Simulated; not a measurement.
# ZnO: the cost of one run

Program: an electronic-structure code. Level of theory: DFT PBE, scalar-relativistic, plane waves, PAW. These are calculated values, not measurements.

## (1) The starting structure

It takes space group P6_3mc (No. 186, hexagonal). Conventional cell: a = 3.249 Å, b = 3.249 Å, c = 5.204 Å, α = 90.00°, β = 90.00°, γ = 120.00°. Zn (site symmetry 3m) is surrounded by 4 O at 1.97 to 1.99 Å. O (site symmetry 3m) is surrounded by 4 Zn at 1.97 to 1.99 Å.

Structure file:

```
CELL_PARAMETERS angstrom
3.24940 0.00000 0.00000
-1.62470 2.81406 0.00000
0.00000 0.00000 5.20380
ATOMIC_POSITIONS crystal
Zn 0.33333 0.66667 0.00000
Zn 0.66667 0.33333 0.50000
O 0.33333 0.66667 0.38210
O 0.66667 0.33333 0.88210
```

The cell is taken as given, not relaxed at this level.

## (2) Zero of energy

The reference gives a free energy of -7773.6667 eV, pressure 4.94 GPa, largest force 0.031 eV/Å and gap on the mesh 0.80 eV. It was computed beforehand with the settings of the runs below.

## (3) The scan: a sublattice displacement scan

Every O atom is moved by x along the Cartesian unit vector (0.000, 1.000, 0.000); the cell and all other atoms stay fixed. Forces below are components along that vector, summed over the moved atoms.

## (4) x = -0.500 Å

Input file input.yaml:

```yaml
crystal:
  lattice:
    - [3.2493987239, 0.0, 0.0]
    - [-1.6246993619, 2.8140618419, 0.0]
    - [0.0, 0.0, 5.2038]
  atoms:
    - { symbol: Zn, position: [0.3333333333, 0.6666666667, 0.0] }
    - { symbol: Zn, position: [0.6666666667, 0.3333333333, 0.5] }
    - { symbol: O, position: [0.244493779, 0.4889875579, 0.3821] }
    - { symbol: O, position: [0.5778271123, 0.1556542246, 0.8821] }
basis:
  ecutwfc: 420
kpoints:
  mp_grid: { grid: [12, 12, 6] }
hamiltonian:
  xc: pbe
scf:
  occupations: { method: gaussian, width: 0.05 }
output:
  forces: true
  stress: true
  eigenvalues: true
```

Run with:

```bash
dft run input.yaml --threads 1 --pin off --max-ram 2560MiB --backend cpu --events-out ev --progress --plain --runs-dir out
```

**Question.** How long does this run take on 1 thread of Arm Neoverse V1, shared host, and how much memory does it need?

About 24 s, with a peak of 0.5 GiB.
